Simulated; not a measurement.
# ZnNi: what a set of calculations says

Plane-wave DFT with scalar-relativistic PAW potentials. The crystal relaxes under PBE to P4/mmm with a = 2.713 Å, c = 3.280 Å, 12.07 Å³/atom. No spin polarisation.

```cif
data_structure
_symmetry_space_group_name_H-M 'P4/mmm'
_symmetry_Int_Tables_number 123
_cell_length_a 2.7134
_cell_length_b 2.7134
_cell_length_c 3.2796
_cell_angle_alpha 90.000
_cell_angle_beta 90.000
_cell_angle_gamma 90.000
_cell_volume 24.15
loop_
_atom_site_label
_atom_site_type_symbol
_atom_site_symmetry_multiplicity
_atom_site_Wyckoff_symbol
_atom_site_fract_x
_atom_site_fract_y
_atom_site_fract_z
_atom_site_occupancy
Zn1 Zn 1 d 0.50000 0.50000 0.50000 1
Ni1 Ni 1 a 0.00000 0.00000 0.00000 1
```

Each line comes from a run of its own, at the level named and at that level's relaxed cell.

- Compression. r2SCAN: B0 = 170 GPa, B' = 4.8.
- Elasticity. PBEsol: B = 171, G = 65, E = 174 GPa, ν = 0.33 (Hill).
- Under pressure. r2SCAN: at 40 GPa the volume is 85.2 % of its rest value, relaxed within the start's symmetry (group found there: P4/mmm).

All values are for 0 K without zero-point motion.

Cost: 16 of the runs behind this (inputs of 2 atoms) needed 36 s to 4.5 min of wall time each (median 63 s), on 1 to 2 threads of various Arm Neoverse processors. The hosts were shared, and the program was a development build.
